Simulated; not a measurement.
# Donors, acceptors and traps in MgO (Fm-3m)

Plane-wave DFT, PBE, scalar-relativistic PAW potentials, cutoff 420 eV, no spin-orbit coupling; collinear spin where a cell may carry moments. Host MgO (Fm-3m), Kohn–Sham gap 4.46 eV. Supercells of the given numbers of host atoms, atoms relaxed at the host's cell, one site and start each; cells this small leave errors of tenths of an eV. Charged cells carry image-charge and alignment terms; levels count from the valence band top.

| defect | host atoms | levels between neighbouring charges (eV) |
| --- | --- | --- |
| Cd on a Mg site (a) | 32 | (+1/0) under the valence top, (0/-1) over the conduction bottom |
| Cu on a Mg site (a) | 32 | (+1/0) 0.93, (0/-1) 2.32 |
| Sn on a Mg site (a) | 32 | (+2/+1) 3.23, (+1/0) 2.99 |
| Mg vacancy (site a) | 32 | (0/-1) 0.14, (-1/-2) 0.45 |
| O vacancy (site b) | 32 | (+2/+1) 1.42, (+1/0) 2.57 |

Task: Which charge does each defect take with the Fermi level 0.1 eV inside either band edge, and what does it do to the carriers?

Result: A charge q is lowest where E(q) + qE_F is least, so a level marks the Fermi energy at which two charges cost the same; where a level to a lower charge lies under the one before it, the charge between is skipped.
- Cd on a Mg site (a): 0 near the valence top, 0 near the conduction bottom; neutral across this gap.
- Cu on a Mg site (a): +1 near the valence top, -1 near the conduction bottom; amphoteric: it gives electrons in p-type and takes them in n-type material (partly filled band).
- Sn on a Mg site (a): +2 near the valence top, 0 near the conduction bottom; deep donor (the potential alignment is flagged as doubtful, which leaves tenths of an eV).
- Mg vacancy (site a): 0 near the valence top, -2 near the conduction bottom; multiple acceptor, with at least one deep level in the gap and its lowest level within 0.2 eV of the valence band or below it (partly filled band).
- O vacancy (site b): +2 near the valence top, 0 near the conduction bottom; deep donor (the potential alignment is flagged as doubtful, which leaves tenths of an eV).

Where marked, a charge state leaves a partly filled band, of the host or of a defect level that is degenerate or spread by the small cell, so the level is doubtful. Only the charges computed compete, so others of either sign may be missing and a defect may be amphoteric. A level outside the gap means that the carrier costs less in a host band than on the defect. Shallow levels can't be resolved in cells this small, and a functional that widens the gap moves the band edges away from deep levels, so a level near an edge here may be deep in the real crystal. Semilocal functionals also spread out holes that halides and oxides trap on one or two anions, so an impurity found neutral here can still trap a hole.

Cost: about 49 core-minutes for the runs cited, on Intel Xeon Processor @ 2.50GHz (Skylake/Cascade Lake), Arm Neoverse N1, Arm Neoverse V1 (shared hosts).